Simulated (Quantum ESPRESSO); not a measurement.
A run of Quantum ESPRESSO 7.5 is set up as follows.

pw.in

```
&CONTROL
  calculation = 'scf'
  prefix = 'pwscf'
  outdir = './tmp'
  pseudo_dir = './pseudo'
  tprnfor = .true.
  tstress = .true.
  disk_io = 'low'
/
&SYSTEM
  ibrav = 0
  celldm(1) = 8
  nat = 2
  ntyp = 1
  ecutwfc = 56
  ecutrho = 448
  nbnd = 27
  occupations = 'smearing'
  smearing = 'fd'
  degauss = 0.00367493
  nspin = 2
  starting_magnetization(1) = 0.1875
/
&ELECTRONS
  conv_thr = 4d-10
  electron_maxstep = 120
  mixing_beta = 0.3
/
ATOMIC_SPECIES
Fe    55.8450 fe_pbesol_v1.5.uspp.F.UPF
CELL_PARAMETERS alat
  0.5705492989481   0.0000000000000   0.0000000000000
  0.2837556202227   0.5571559879901   0.0000000000000
  0.0017143831382  -0.0000380197070   1.0093704590491
ATOMIC_POSITIONS crystal
Fe     0.1369953700    0.2294846600    0.2499991000
Fe     0.8630046300    0.7705153400    0.7500009000
K_POINTS automatic
12 11 6 0 0 0
```

bands.in

```
&CONTROL
  calculation = 'bands'
  prefix = 'pwscf'
  outdir = './tmp'
  pseudo_dir = './pseudo'
  disk_io = 'low'
  verbosity = 'high'
/
&SYSTEM
  ibrav = 0
  celldm(1) = 8
  nat = 2
  ntyp = 1
  ecutwfc = 56
  ecutrho = 448
  nbnd = 27
  occupations = 'smearing'
  smearing = 'fd'
  degauss = 0.00367493
  nspin = 2
  starting_magnetization(1) = 0.1875
/
&ELECTRONS
  conv_thr = 1d-08
  electron_maxstep = 120
  mixing_beta = 0.3
  diago_full_acc = .true.
  startingwfc = 'random'
/
ATOMIC_SPECIES
Fe    55.8450 fe_pbesol_v1.5.uspp.F.UPF
CELL_PARAMETERS alat
  0.5705492989481   0.0000000000000   0.0000000000000
  0.2837556202227   0.5571559879901   0.0000000000000
  0.0017143831382  -0.0000380197070   1.0093704590491
ATOMIC_POSITIONS crystal
Fe     0.1369953700    0.2294846600    0.2499991000
Fe     0.8630046300    0.7705153400    0.7500009000
K_POINTS crystal
60
 0.0000000000 -0.5000000000  0.0000000000 1
 0.0000000000 -0.4285714286  0.0000000000 1
 0.0000000000 -0.3571428571  0.0000000000 1
 0.0000000000 -0.2857142857  0.0000000000 1
 0.0000000000 -0.2142857143  0.0000000000 1
 0.0000000000 -0.1428571429  0.0000000000 1
 0.0000000000 -0.0714285714  0.0000000000 1
 0.0000000000  0.0000000000  0.0000000000 1
 0.0000000000  0.0000000000  0.1250000000 1
 0.0000000000  0.0000000000  0.2500000000 1
 0.0000000000  0.0000000000  0.3750000000 1
 0.0000000000  0.0000000000  0.5000000000 1
 0.0000000000 -0.5000000000  0.5000000000 1
 0.0000000000 -0.4375000000  0.4375000000 1
 0.0000000000 -0.3750000000  0.3750000000 1
 0.0000000000 -0.3125000000  0.3125000000 1
 0.0000000000 -0.2500000000  0.2500000000 1
 0.0000000000 -0.1875000000  0.1875000000 1
 0.0000000000 -0.1250000000  0.1250000000 1
 0.0000000000 -0.0625000000  0.0625000000 1
 0.0000000000  0.0000000000  0.0000000000 1
-0.0500000000  0.0000000000 -0.0500000000 1
-0.1000000000  0.0000000000 -0.1000000000 1
-0.1500000000  0.0000000000 -0.1500000000 1
-0.2000000000  0.0000000000 -0.2000000000 1
-0.2500000000  0.0000000000 -0.2500000000 1
-0.3000000000  0.0000000000 -0.3000000000 1
-0.3500000000  0.0000000000 -0.3500000000 1
-0.4000000000  0.0000000000 -0.4000000000 1
-0.4500000000  0.0000000000 -0.4500000000 1
-0.5000000000  0.0000000000 -0.5000000000 1
-0.5000000000 -0.5000000000 -0.5000000000 1
-0.4444444444 -0.4444444444 -0.4444444444 1
-0.3888888889 -0.3888888889 -0.3888888889 1
-0.3333333333 -0.3333333333 -0.3333333333 1
-0.2777777778 -0.2777777778 -0.2777777778 1
-0.2222222222 -0.2222222222 -0.2222222222 1
-0.1666666667 -0.1666666667 -0.1666666667 1
-0.1111111111 -0.1111111111 -0.1111111111 1
-0.0555555556 -0.0555555556 -0.0555555556 1
 0.0000000000  0.0000000000  0.0000000000 1
-0.0555555556  0.0000000000  0.0000000000 1
-0.1111111111  0.0000000000  0.0000000000 1
-0.1666666667  0.0000000000  0.0000000000 1
-0.2222222222  0.0000000000  0.0000000000 1
-0.2777777778  0.0000000000  0.0000000000 1
-0.3333333333  0.0000000000  0.0000000000 1
-0.3888888889  0.0000000000  0.0000000000 1
-0.4444444444  0.0000000000  0.0000000000 1
-0.5000000000  0.0000000000  0.0000000000 1
-0.5000000000 -0.5000000000  0.0000000000 1
-0.4444444444 -0.4444444444  0.0000000000 1
-0.3888888889 -0.3888888889  0.0000000000 1
-0.3333333333 -0.3333333333  0.0000000000 1
-0.2777777778 -0.2777777778  0.0000000000 1
-0.2222222222 -0.2222222222  0.0000000000 1
-0.1666666667 -0.1666666667  0.0000000000 1
-0.1111111111 -0.1111111111  0.0000000000 1
-0.0555555556 -0.0555555556  0.0000000000 1
 0.0000000000  0.0000000000  0.0000000000 1
```

Potentials or basis: GBRV 1.5 PBEsol.

Launch:

```console
$ OMP_NUM_THREADS=1 mpirun -n 2 pw.x -nk 2 -in pw.in > pw.out
$ OMP_NUM_THREADS=1 mpirun -n 2 pw.x -nk 2 -in bands.in > bands.out
```

(1) What does it give for the absolute moment?

(2) Estimate the site moments.

(3) Estimate the band gap on the k mesh.

Results:

(1) 5.33 μB per cell.

(2) Fe +2.59 μB.

(3) none (metal or under the smearing width).

Timing: the PBEsol band structure behind this (2 atoms in its input) took 3.2 min of wall time on 2 MPI ranks of Arm Neoverse V2. The host was shared with other jobs.
